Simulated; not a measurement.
## Bands of YbPb

```xyz
2
Lattice="3.5956 0.0000 0.0000 0.0000 3.5956 0.0000 0.0000 0.0000 4.4430" Properties=species:S:1:pos:R:3 pbc="T T T"
Yb    1.7978    1.7978    2.2215
Pb    0.0000    0.0000    0.0000
```

Atoms are numbered in the order listed.

The cell is COD entry 1537924, as deposited and not checked against the literature; nothing was relaxed.

Where the f shell is localised, expect the real compound to differ from this run without U.

No spin–orbit coupling, which matters for the heavy atoms here.

Level of theory: DFT, PBE, all-electron LAPW, scalar-relativistic.

Settings: a Γ-centred 9×9×8 k mesh, Fermi–Dirac smearing of 0.05 eV, basis error target 0.25 meV/atom, no spin polarisation.

Points in fractions of the reciprocal vectors of this cell: Γ (0, 0, 0), X (0, 0.5, 0), M (0.5, 0.5, 0), Z (0, 0, 0.5), R (0, 0.5, 0.5), A (0.5, 0.5, 0.5). The path joins them by straight lines in the order Γ–X–M–Γ–Z–R–A–Z–X; legs that retrace an earlier one aren't tabulated. Energies are in eV from the Fermi level.

(1) Metal or insulator at this level of theory?

(2) Tabulate bands 32 to 37, counted from the lowest band of the run, along the path.

Results:

(1) No gap opens: metallic or semimetallic.

(2) 
```tsv
k (1/Å)	point	band 32	band 33	band 34	band 35	band 36	band 37
0.00	Γ	-0.39	-0.38	-0.32	0.18	0.88	3.22
0.22		-0.39	-0.38	-0.06	0.10	0.32	1.96
0.44		-0.38	-0.37	-0.37	-0.09	0.47	2.43
0.66		-0.39	-0.37	-0.34	-0.28	0.97	2.36
0.87	X	-0.39	-0.37	-0.34	-0.32	1.18	2.21
1.09		-0.38	-0.34	-0.34	-0.29	1.48	1.51
1.31		-0.38	-0.35	-0.34	0.22	0.25	2.01
1.53		-0.35	-0.34	-0.34	-0.25	1.23	1.37
1.75	M	-0.34	-0.34	-0.28	-0.28	0.58	2.35
2.06		-0.36	-0.35	-0.35	-0.28	0.89	1.90
2.37		-0.39	-0.38	-0.32	-0.24	0.12	1.53
2.67		-0.40	-0.38	0.07	0.18	0.41	0.71
2.98	Γ	-0.39	-0.38	-0.32	0.18	0.88	3.22
3.16		-0.39	-0.39	-0.37	0.90	1.28	2.84
3.34		-0.37	-0.37	-0.37	0.94	2.28	2.28
3.51		-0.37	-0.35	-0.35	0.99	1.90	1.90
3.69	Z	-0.37	-0.35	-0.35	1.01	1.76	1.76
3.91		-0.38	-0.36	-0.34	0.91	1.13	1.97
4.13		-0.38	-0.37	-0.34	-0.24	1.14	2.58
4.35		-0.40	-0.36	-0.33	-0.32	0.40	3.51
4.56	R	-0.41	-0.39	-0.36	-0.33	-0.32	3.70
4.78		-0.41	-0.39	-0.36	-0.33	-0.05	2.57
5.00		-0.39	-0.38	-0.36	-0.33	0.38	0.99
5.22		-0.38	-0.37	-0.37	-0.34	-0.31	2.51
5.44	A	-0.37	-0.37	-0.37	-0.34	-0.34	3.51
5.75		-0.38	-0.37	-0.37	-0.34	-0.28	2.29
6.06		-0.39	-0.38	-0.37	-0.25	0.43	2.07
6.36		-0.39	-0.36	-0.36	0.80	1.29	1.40
6.67	Z	-0.37	-0.35	-0.35	1.01	1.76	1.76
6.95		-0.38	-0.37	-0.35	0.72	1.34	2.09
7.24		-0.39	-0.37	-0.35	-0.34	1.38	2.68
7.52		-0.39	-0.37	-0.34	-0.32	1.06	2.47
7.80	X	-0.39	-0.37	-0.34	-0.32	1.18	2.21
```

The run behind this (2 atoms in its input) needed 61 s (wall time) on one thread (processor not recorded). The program was a development build.
